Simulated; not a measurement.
Crystal: YbI2.

```xyz
3
Lattice="4.4957 0.0000 0.0000 -2.2478 3.8934 0.0000 0.0000 0.0000 7.6970" Properties=species:S:1:pos:R:3 pbc="T T T"
Yb    0.0000    0.0000    0.0000
I     2.2478    1.2978    1.7771
I     0.0000    2.5956    5.9199
```

The cell comes from a database or a generator and needn't be the stable form of this composition.

Base run:

```yaml
Program: an electronic-structure code
Functional: PBEsol
Potentials_or_basis: built-in PAW
Cutoff: "420 eV (not typed: the program's choice for these potentials)"
k_mesh: 6 × 6 × 3
Occupations: fermi-dirac, width 0.05 eV
Spin: collinear spin, ferromagnetic start
Starting_moments: "[0.5, 0.0, 0.0] μB"
Fixed_moment: 0.5 μB
```

Its results: pressure -1.8 GPa; site moments Yb +0.33; I +0.00 μB; largest force 0.253 eV/Å.

Problem. After a change of settings the same cell gave: pressure -3.3 GPa; site moments Yb +1.06; I +0.13 μB; largest force 0.448 eV/Å. Which change was it?
A. fixed moment from 0.5 μB to 0.2 μB; moments at the start from [0.5, 0.0, 0.0] to [0.2, 0.0, 0.0]
B. fixed moment from 0.5 μB to 1 μB; moments at the start from [0.5, 0.0, 0.0] to [1.0, 0.0, 0.0]
C. fixed moment from 0.5 μB to 0.8 μB; moments at the start from [0.5, 0.0, 0.0] to [0.8, 0.0, 0.0]
D. fixed moment from 0.5 μB to 2 μB; moments at the start from [0.5, 0.0, 0.0] to [2.0, 0.0, 0.0]

Solution. D.

Caveats: this functional lacks dispersion, which binds the layers, so the pressure and a relaxed spacing across them are unreliable; the total moment is fixed, so each spin has its own Fermi level; the PAW data sets come from PBE, with cores solved anew for the run's functional, which leaves a small shift of forces and pressure; the thresholds are loose for stress.

Cost: 7 timed runs behind this (PBEsol single point; inputs of 3 atoms) took 5.2 to 11 s of wall time each (median 7.4 s), on 2 threads of AMD EPYC 7R43 (Zen 3). Launch command: `dft run input.yaml --threads 2 --pin off --max-ram 5632MiB --backend cpu --events-out ev --progress --plain --runs-dir out`. The hosts were shared, so the times are rough. The program was a development build.
